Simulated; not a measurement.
## AlGaN2 (P3m1), random displacements

Level of theory: DFT PBE, scalar-relativistic, plane waves, PAW. Cutoff 420 eV, Γ-centred 12×12×6 k-points, Gaussian smearing of 0.05 eV. No spin polarisation. Energies are free energies at this smearing, counted from the undisturbed cell; pressure is positive in compression.

The undisturbed cell (relaxed at this level; it needn't be the usual structure):

```yaml
crystal:
  lattice:
    - [3.17222, 0.00000, 0.00000]
    - [-1.58611, 2.74722, 0.00000]
    - [0.00000, 0.00000, 5.14278]
  atoms:
    - { symbol: Al, position: [0.00000, 0.00000, 0.99930] }
    - { symbol: Ga, position: [0.66667, 0.33333, 0.49727] }
    - { symbol: N, position: [0.66667, 0.33333, 0.11166] }
    - { symbol: N, position: [0.00000, 0.00000, 0.62817] }
```

After a displacement of all atoms with no net shift, the run gives ΔE = 425.5 meV/atom; stress (xx, yy, zz, yz, xz, xy; compression positive) (11.36, 3.69, 6.49, -3.81, -4.63, -0.36) GPa; gap on the mesh 0.75 eV.

| atom | Fx (eV/Å) | Fy | Fz |
| --- | --- | --- | --- |
| Al1 | 1.615 | -1.443 | -3.624 |
| Ga2 | 1.991 | 1.398 | 4.411 |
| N3 | -1.712 | 0.977 | 1.054 |
| N4 | -1.894 | -0.932 | -1.841 |

Problem. Which displacements (Å, in the unstrained cell) and strain were applied?

Solution.
```
atom ux uy uz
 Al1  -0.03   0.13   0.13
 Ga2  -0.24  -0.07  -0.21
  N3   0.05   0.07  -0.07
  N4   0.22  -0.13   0.15
```
The cell is not strained.

Cost: 1 run of about 0.24 core-minutes, on Intel Xeon 6975P-C (Granite Rapids) (shared hosts).